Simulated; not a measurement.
ZrO2:

```
CELL_PARAMETERS angstrom
5.42060 0.00000 0.00000
-1.93807 5.06841 0.00000
-1.70992 -2.48582 4.88659
ATOMIC_POSITIONS crystal
Zr 0.50000 0.00000 0.00000
Zr 0.68254 0.81711 0.49966
Zr 0.31746 0.18289 0.50034
O 0.32644 0.82661 0.23045
O 0.87397 0.03165 0.28554
O 0.46460 0.62533 0.71211
O 0.12603 0.96835 0.71446
O 0.53540 0.37467 0.28789
O 0.67356 0.17339 0.76955
```

The cell comes from a database or a generator and needn't be the stable form of this composition.

Program: an electronic-structure code. Alike in all runs: task band structure; potentials or basis all-electron LAPW, scalar-relativistic; no spin polarisation; cell as given; k mesh 6 × 6 × 6; cutoff (eV) 335; smearing fermi-dirac 0.05 eV; basis error allowed 0.002 eV/atom.

Task: Order these runs on this cell by their pressure, lowest first.
A. level LDA
B. level r2SCAN
C. level PBEsol

Result: A (-6.1 GPa), C (-2.3 GPa), B (-0.3 GPa).

Not every run made on this cell is shown here.

Time and hardware: 3 timed runs behind this (inputs of 9 atoms) needed 3 to 3.2 min of wall time each, on 8 threads of Intel Xeon at 2.5 GHz (Skylake/Cascade Lake). The hosts were shared, and the program was a development build.
